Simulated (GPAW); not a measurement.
Set up this calculation in GPAW 26.7.0, as an ASE script.

| Property | Result |
| --- | --- |
| Task | equation of state |
| Functional | BLYP |
| Potentials or basis | PAW data sets generated in the run's folder for this functional |
| Cutoff | 600 eV |
| Basis | pw |
| k mesh | 6 × 6 × 6 |
| Occupations | fermi-dirac, width 0.05 eV |
| Spin | no spin polarisation |
| Eigensolver | davidson |
| Maxiter | 150 |
| Eos scales | [0.94, 0.96, 0.98, 1.0, 1.02, 1.04, 1.06] |

The system is GaSb.

```xyz
2
Lattice="0.0000 3.0590 3.0590 3.0590 0.0000 3.0590 3.0590 3.0590 0.0000" Properties=species:S:1:pos:R:3 pbc="T T T"
Sb    1.5295    1.5295    1.5295
Ga    0.0000    0.0000    0.0000
```

The input as run:

run.py

```python
from ase.eos import EquationOfState
from ase.io import Trajectory
from ase.spacegroup import crystal
from ase.units import GPa
from gpaw import GPAW, PW, setup_paths

setup_paths.insert(0, '.')

# Sb 4c
# Ga 4a
atoms = crystal(['Sb', 'Ga'],
                basis=[[0.25, 0.25, 0.25],
                       [0.0, 0.0, 0.0]],
                spacegroup=216, setting=1,  # F-43m
                cellpar=[6.118, 6.118, 6.118, 90.0, 90.0, 90.0],
                primitive_cell=True)

traj = Trajectory('eos.traj', 'w')
volumes, energies = [], []
for x in [0.94, 0.96, 0.98, 1.0, 1.02, 1.04, 1.06]:
    a = atoms.copy()
    a.set_cell(atoms.cell * x**(1 / 3), scale_atoms=True)
    calc = GPAW(mode=PW(600),
                xc='BLYP',
                kpts={'size': (6, 6, 6), 'gamma': True},
                occupations={'name': 'fermi-dirac', 'width': 0.05},
                nbands=18,
                convergence={'density': 1e-05, 'energy': 1e-05},
                eigensolver='davidson',
                maxiter=150,
                txt=f'eos-{x:.2f}.txt')
    a.calc = calc
    energies.append(a.get_potential_energy(force_consistent=True))
    volumes.append(a.get_volume())
    p = -a.get_stress()[:3].mean() / GPa
    calc.write(f'eos-{x:.2f}.gpw')
    traj.write(a)
    print(f'{x:.2f} {volumes[-1]:10.4f} A^3 {energies[-1]:14.6f} eV {p:9.3f} GPa', flush=True)

v0, e0, B = EquationOfState(volumes, energies, eos='birchmurnaghan').fit()
print(f'V0 = {v0:.4f} A^3, E0 = {e0:.6f} eV, B0 = {B / GPa:.2f} GPa')
```

Potentials or basis: PAW data sets generated in the run's folder for this functional, pw.

Command:

```sh
$ gpaw-setup -f BLYP Ga Sb
$ OMP_NUM_THREADS=1 python run.py
```

Results of the run:

* Equilibrium volume: 31.90 Å³/atom (rough: see the caveat)
* Bulk modulus: 39 GPa (rough)

Caveat: the minimum lies near or beyond the end of the volumes run.

Run time: 65 s on 1 thread of Arm Neoverse V1 (shared host), peak memory 0.25 GiB.
